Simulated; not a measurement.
Epitaxial strain in BaMoO$_{3}$: moduli and critical thickness

Theory: DFT PBE, scalar-relativistic, plane waves, PAW. (420 eV cutoff, 10×10×10 k-mesh, Gaussian smearing of 0.10 eV, no spin polarisation)

Starting point, cell and atoms relaxed:

```
Ba Mo O
1.0
     4.05967    0.00000    0.00000
     0.00000    4.05967    0.00000
     0.00000    0.00000    4.05967
Ba Mo O
1 1 3
Cartesian
  2.0298 2.0298 2.0298
  0.0000 0.0000 0.0000
  0.0000 2.0298 0.0000
  0.0000 0.0000 2.0298
  2.0298 0.0000 0.0000
```

The a-b plane is strained alike in both directions, as on a substrate, while c and the atoms relax within the symmetry that the strain leaves. Stress is positive in compression; energies are free energies at the smearing used, per atom. In a metal the modulus and the response of c depend on the k mesh and the smearing, and in simple metals such as Al they can be off by tens of per cent.

```tsv
strain (%)	c (Å)	σ in plane (GPa)	ΔE (meV/atom)
-6.0	4.3227	26.20	116.80
-4.0	4.2280	15.11	49.17
-2.0	4.1286	7.26	11.32
+0.0	4.0597	0.05	0.00
+2.0	3.9926	-5.25	8.87
+4.0	3.9511	-10.53	35.48
+6.0	3.9188	-14.92	79.10
```

Problem. Get the biaxial modulus twice, from the stresses and from the energies of the innermost pair.

Solution. From stress: M = −Δσ/Δε = (7.26 − (-5.25)) / 0.040 = 313 GPa. Two in-plane directions each store σε/2, so the energy density is Mε²: M = (mean ΔE)/(V ε²) = 10.10 meV / (13.381 Å³ × 0.020²) × 0.16022 GPa Å³/meV = 302 GPa. The two differ by 3 %: energies of a few meV carry noise.

Problem. How well does Mε², with M from the stresses, predict the outermost points?

Solution. 94.0 meV predicted against 116.8 computed at -6.0 %; 94.0 meV predicted against 79.1 computed at +6.0 %. Compression costs more than stretching, the usual sign of bonds that stiffen as they shorten.

Problem. How does c respond, and up to what thickness can a film with 1 % or 2 % misfit stay coherent on a thick substrate?

Solution. c answers with ε_c = −0.84 ε. In an isotropic solid that ratio is 2ν/(1 − ν), so ν = r/(2 + r) = 0.30. A film of thickness h stores Mε²h per area, 31.3 mJ/m² per nm at 1 %. The Matthews–Blakeslee balance for pure edge misfit dislocations, h = b/(8πf(1 + ν)) × (ln(h/b) + 1), with b taken as the in-plane vector a = 4.06 Å, solved by iteration, gives 4.1 nm at f = 1 % and 1.4 nm at 2 %. This is an isotropic estimate in which the moduli cancel; the real Burgers vector, glide system, anisotropy and slow kinetics can shift it by a factor of a few, mostly upward.

Symmetry holds off the tilts and polar distortions that many cubic perovskites undergo.

Wall time of the runs with 5 atoms in the input, where recorded: PBE single point, 9.2 s on one thread of Intel Xeon Platinum 8259CL (Skylake/Cascade Lake); PBE cell relaxation (6 runs), 49 s to 1.8 min each on one thread of AMD EPYC 7R43 (Zen 3). Launch command: `dft run input.yaml --threads 1 --pin off --max-ram 2560MiB --backend cpu --events-out ev --progress --plain --runs-dir out`. The times give a sense of scale, and aren't a controlled comparison. The hosts were shared with other jobs. The program was a development build.
